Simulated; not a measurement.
# Calculated coordination and ²H quadrupole coupling for Ba2H6Pt

Cell: a Materials Project structure (computed, not necessarily an observed phase), atoms as given.

Space group Cmce (No. 64); a = 14.5929, b = 6.0235, c = 6.0225 Å.

| site | Wyckoff | site symmetry | x | y | z |
| --- | --- | --- | --- | --- | --- |
| Ba | 8d | 2.. | 0.6415 | 0.0000 | 0.0000 |
| H5 | 8e | .2. | 0.7500 | 0.7505 | 0.2500 |
| H9 | 8d | 2.. | 0.8865 | 0.0000 | 0.0000 |
| H13 | 8f | m.. | 0.0000 | 0.8035 | 0.1944 |
| Pt | 4a | 2/m.. | 0.0000 | 0.0000 | 0.0000 |

One atom of each set is listed; the run and its k-mesh use a cell of 18 atoms with edges of 7.89, 7.89, 6.02 Å.

Level of theory: DFT, PBE, plane waves and PAW, scalar-relativistic, 420 eV cutoff, Γ-centred 6×6×5 k-points, Fermi–Dirac smearing 0.05 eV.

Q(²H) = 2.858 mb.

(1) Rank these H sites by |C_Q|, smallest first.
A. H5: 4 Ba at 2.65–2.66 Å
B. H9: 1 Pt at 1.66 Å; also 4 Ba at 3.04 Å
C. H13: 1 Pt at 1.66 Å; also 1 Pt at 2.59 Å, 4 Ba at 3.00–3.01 Å

Results:

(1) A (0.002 MHz, η = 0.00), C (0.069 MHz, η = 0.05), B (0.080 MHz, η = 0.03).

At H13 and H9 V_zz points along its bond to Pt (within 1°) in each case.

Without spin–orbit coupling the gradients at and beside Pt can be off by some per cent, at some sites by more.

Run time: the run behind this (18 atoms in its input) needed 57 s on one thread of Arm Neoverse V1. The command was `dft run input.yaml --threads 1 --pin off --max-ram 2560MiB --backend cpu --events-out ev --progress --plain --runs-dir out`. The host was shared, so the time is rough. The program was a development build.
